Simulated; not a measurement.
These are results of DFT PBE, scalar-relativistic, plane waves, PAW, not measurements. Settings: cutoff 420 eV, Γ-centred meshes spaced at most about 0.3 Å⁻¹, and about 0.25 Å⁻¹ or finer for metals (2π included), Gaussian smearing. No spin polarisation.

Each guess is relaxed in cell and atoms at zero pressure, on a coarse mesh first where it starts far from rest and then on a converged one. The steps can't lower the symmetry of the start, but it can rise. Energies are static (0 K, no zero-point motion).

Two unrelaxed guesses for BiSe₂:

A.

```
Bi Se
1.0
     5.75282    0.00000    0.00000
     0.00000    5.75282    0.00000
     0.00000    0.00000    5.43614
Bi Se
2 4
Direct
  0.00000 0.50000 0.62725
  0.50000 0.00000 0.37275
  0.75375 0.75375 0.00000
  0.24625 0.24625 0.00000
  0.74625 0.25375 0.00000
  0.25375 0.74625 0.00000
```

B.

```
Bi Se
1.0
     3.64046    0.00000    0.00000
    -1.82023    3.15273    0.00000
     0.00000    0.00000    8.65819
Bi Se
1 2
Direct
  0.00000 0.00000 0.50000
  0.33333 0.66667 0.00000
  0.66667 0.33333 0.00000
```

Problem. Which guess leads to the lower structure, and by how much?

Solution. A ends lower, by 194 meV/atom. A: P42_12 at 30.0 Å³/atom → P4/mmm at 28.8 Å³/atom; B: P6/mmm at 33.1 Å³/atom → P6/mmm at 25.0 Å³/atom. Counting Se atoms around Bi (those within 1.25 times the shortest such distance or 1.15 times the sum of covalent radii; the shortest distance is added where it is long for a bond), the end of A has Bi 8 and the end of B has Bi 12 from 3.4 Å. End of A. Conventional cell: a = 4.683 Å, c = 3.944 Å. Bi has 8 Se at 3.06 Å; around Se lie 4 Bi at 3.06 Å and 4 Se at 3.31 Å. End of B. Conventional cell: a = 4.861 Å, c = 3.668 Å. Around Bi lie 12 Se at 3.35 Å and 2 Bi at 3.67 Å; around Se lie 3 Se at 2.81 Å, 6 Bi at 3.35 Å and 2 Se at 3.67 Å.

Ends held by symmetry can be saddle points. Neither end is the lowest form computed: that has space group C2/m (No. 12), is reached from a Materials Project cell and lies 0.35 eV/atom below the better end. Even the lowest of the cells shown lies +0.05 eV/atom against the elements. These runs have no spin–orbit coupling, which can matter for Bi. In P4/mmm, P6/mmm an odd number of electrons in the primitive cell allows no gap without spin; a larger cell or a magnetic state could open one. Some candidate types were left out of the draw beforehand, so a known form may be missing.
